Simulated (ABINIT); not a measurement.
HgS:

```
Hg S
1.0
     0.00000    2.92585    2.92585
     2.92585    0.00000    2.92585
     2.92585    2.92585    0.00000
Hg S
1 1
Direct
  0.00000 0.00000 0.00000
  0.75000 0.75000 0.75000
```

Measurements of this composition are mostly on another form, of space group No. 152.

Base run:

* Program: ABINIT 10.8.3 (patched build)
* Functional: r2SCAN
* Potentials or basis: JTH PAW PBE v2.0
* Cutoff: 653 eV
* k mesh: 8 × 8 × 8
* Occupations: fermi-dirac, width 0.05 eV
* Spin: no spin polarisation

Its results: band gap on the k mesh none (metal or under the smearing width); pressure 2.8 GPa.

Task: After a change of settings the same cell gave: band gap on the k mesh none (metal or under the smearing width); pressure 4.4 GPa. Which change was it?
A. functional from r2SCAN to SCAN
B. functional from r2SCAN to PBE
C. functional from r2SCAN to RPBE
D. functional from r2SCAN to WC

Result: B.

Caveats: spin-orbit coupling is left out, which moves the levels of the heavy elements; the PAW data sets were made with another functional, which shifts forces and pressure a little (some runs).

Time and hardware: 11 timed runs behind this (inputs of 2 atoms) needed 2.9 to 11 min of wall time each (median 3.1 min), on one thread of Intel Xeon Platinum 8375C (Ice Lake). Among them: RPBE band structure, 2.9 min; r2SCAN band structure, 11 min. This isn't a like-for-like benchmark. The hosts were shared with other jobs, which can slow a run.
